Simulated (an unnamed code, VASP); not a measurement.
One calculation of SnS2, two programs

Contents of INCAR:

```
SYSTEM = SnS2
ALGO = Fast
EDIFF = 1E-7
EDIFFG = -0.005
ENCUT = 600
GGA = PE
IBRION = 2
ISIF = 3
ISMEAR = 0
IVDW = 12
LASPH = .True.
LCHARG = .False.
LREAL = .False.
LWAVE = .False.
NELM = 100
NSW = 100
PREC = Accurate
SIGMA = 0.02
```

File KPOINTS:

```
k-points
0
Gamma
  9 9 4
  0 0 0
```

Contents of POSCAR:

```
SnS2
1.0
    3.6758468805      0.0000000000      0.0000000000
   -1.8379234402      3.1833767789      0.0000000000
    0.0000000000      0.0000000000     12.3389486200
Sn S
2 4
Direct
    0.3333333300      0.6666666700      0.6250100700
    0.6666666700      0.3333333300      0.1250100700
    0.6666666700      0.3333333300      0.7434041200
    0.3333333300      0.6666666700      0.2434041200
    0.0000000000      0.0000000000      0.0065878100
    0.0000000000      0.0000000000      0.5065878100
```

Input for the unnamed code:

```yaml
crystal:
  lattice:
    - [3.6758468805, 0.0, 0.0]
    - [-1.8379234402, 3.1833767789, 0.0]
    - [0.0, 0.0, 12.33894862]
  atoms:
    - { symbol: Sn, position: [0.33333333, 0.66666667, 0.62501007] }
    - { symbol: Sn, position: [0.66666667, 0.33333333, 0.12501007] }
    - { symbol: S, position: [0.66666667, 0.33333333, 0.74340412] }
    - { symbol: S, position: [0.33333333, 0.66666667, 0.24340412] }
    - { symbol: S, position: [0.0, 0.0, 0.00658781] }
    - { symbol: S, position: [0.0, 0.0, 0.50658781] }
basis:
  ecutwfc: 420
kpoints:
  mp_grid: { grid: [9, 9, 4] }
hamiltonian:
  xc: pbe
  dispersion: d3bj
scf:
  occupations: { method: gaussian, width: 0.02 }
output:
  forces: true
  stress: true
  eigenvalues: true
relax:
  adjacent_minimum: "off"
  f_tol: 0.005
  max_steps: 80
  cell: { stress_tol: 0.05 }
```

Measurements of this composition are mostly on another form, of space group No. 164.

Alike in both runs: task relaxation of cell and atoms; functional PBE; dispersion D3(BJ); k mesh 9 × 9 × 4; occupations gaussian, width 0.02 eV; no spin polarisation.

|  | VASP | unnamed code |
| --- | --- | --- |
| version | VASP 6.6.1 | unnamed code |
| potentials or method | VASP PAW PBE potentials, release 64 (Sn_d, S) | scalar-relativistic, plane waves, PAW |
| plane-wave cutoff (eV) | 600 | 420 |
| valence electrons in the cell | 52 | 52 |

|  | VASP | unnamed code | unnamed code less VASP |
| --- | --- | --- | --- |
| gap on the k mesh at the Fermi level, each at its own relaxed structure (eV) | 1.17 | 1.14 | -0.027 |
| relaxed volume (Å³/atom) | 22.64 | 22.64 | -0.001 |
| relaxed cell length with the largest relative difference (Å) | 11.669 | 11.652 | -0.0165 |
| energy change over the relaxation (meV/atom) | -8 | -8 | 0.0 |

Caveats: spin-orbit coupling is left out, which moves the levels of the heavy elements; an odd mesh through Γ misses points on the zone boundary, where band edges often lie.
